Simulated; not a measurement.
(001) slab cut from the bulk of NbAs2, C2/m (No. 12); the slab's formula is NbAs2:

```yaml
crystal:
  lattice:
    - [3.36141, 0.00000, 0.00000]
    - [-1.68071, 4.66658, 0.00000]
    - [0.00000, 0.00000, 28.16271]
  atoms:
    - { symbol: As, position: [0.07468, 0.14935, 0.26631] }
    - { symbol: Nb, position: [0.48551, 0.97101, 0.33271] }
    - { symbol: As, position: [0.76958, 0.53916, 0.35373] }
    - { symbol: As, position: [0.04764, 0.09528, 0.40578] }
    - { symbol: Nb, position: [0.33171, 0.66343, 0.42680] }
    - { symbol: As, position: [0.74254, 0.48509, 0.49320] }
    - { symbol: As, position: [0.48329, 0.96657, 0.50680] }
    - { symbol: Nb, position: [0.89412, 0.78823, 0.57320] }
    - { symbol: As, position: [0.17819, 0.35638, 0.59422] }
    - { symbol: As, position: [0.45625, 0.91250, 0.64627] }
    - { symbol: Nb, position: [0.74032, 0.48065, 0.66729] }
    - { symbol: As, position: [0.15115, 0.30231, 0.73369] }
```

These are results of DFT PBEsol, scalar-relativistic, plane waves, PAW, not measurements. Cutoff 420 eV; k points 11×8×1 on the computed 12-atom cell (Γ-centred); Gaussian smearing, width 0.10 eV; no spin polarisation. The cell repeats along c with a dipole correction in the vacuum.

Task: What forces act on the atoms?

Result:
| atom | Fx (eV/Å) | Fy (eV/Å) | Fz (eV/Å) |
| --- | --- | --- | --- |
| As1 | 0.000 | -0.009 | 0.633 |
| Nb2 | 0.003 | 0.088 | -0.592 |
| As3 | -0.001 | -0.202 | -0.111 |
| As4 | 0.000 | 0.082 | -0.021 |
| Nb5 | -0.001 | 0.065 | 0.030 |
| As6 | -0.001 | -0.003 | 0.006 |
| As7 | 0.001 | 0.003 | -0.006 |
| Nb8 | 0.001 | -0.065 | -0.030 |
| As9 | 0.000 | -0.082 | 0.021 |
| As10 | 0.001 | 0.202 | 0.111 |
| Nb11 | -0.003 | -0.088 | 0.592 |
| As12 | 0.000 | 0.009 | -0.633 |

Cost: 1 run of about 4.6 core-minutes, on Intel Xeon Platinum 8375C (Ice Lake) (shared hosts).